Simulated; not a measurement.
Runs of the program on HfPd. It takes space group Pm-3m (No. 221, cubic). The conventional cell has a = 3.306 Å, b = 3.306 Å, c = 3.306 Å, α = 90.00°, β = 90.00°, γ = 90.00°. Hf (site symmetry m-3m) is surrounded by 8 Pd at 2.86 Å. Around Pd (site symmetry m-3m) lie 8 Hf at 2.86 Å. The cell comes from a database or a generator and needn't be the stable form of this composition.

```tsv
task	level	spin	cell	k mesh	q mesh	points for each segment of the path	gap on the mesh (eV)	pressure (GPa)
phonons	PBE	off	as given	6 × 6 × 6	2 × 2 × 2	8	none	-
band structure	PBEsol	SOC, no magnetisation	as given	6 × 6 × 6	-	14	none	-3.1
band structure	LDA	SOC, no magnetisation	as given	6 × 6 × 6	-	14	none	(a)
relaxation of cell and atoms	PBEsol	off	relaxed	8 × 8 × 8	-	-	-	0.0
band structure	RPBE	off	as given	8 × 8 × 8	-	14	none	7.4
```

Alike in all rows: potentials or basis built-in PAW; cutoff (eV) 420; smearing fermi-dirac 0.05 eV.

Task: Estimate the missing entries.

Result: (a) -7.8.

Caveats: the PAW data sets come from PBE, with cores solved anew for the run's functional, which leaves a small shift of forces and pressure (some runs); some modes are imaginary (some runs); the plane-wave basis is chosen anew once the cell has moved, so the energies of steps on either side of that aren't comparable (some runs); spin-orbit coupling is left out, which moves the levels of the heavy elements (some runs).

A k mesh can miss the band edges, and rows without SOC leave out spin-orbit coupling on Hf, Pd.

A gap of «none» marks a metal or a gap under the smearing width.

Wall-clock times: RPBE band structure (2 atoms), 0.96 s; PBEsol cell relaxation (2 atoms), 2.2 s; LDA band structure with spin-orbit coupling (2 atoms), 4.8 s; PBEsol band structure with spin-orbit coupling (2 atoms), 7.2 s; PBE phonon run, 34 s. They ran on 2 threads of AMD EPYC 9R45 (Zen 5) or Intel Xeon Platinum 8175M (Skylake/Cascade Lake). Each time covers all that its run computed. The hosts were shared, and the program was a development build.
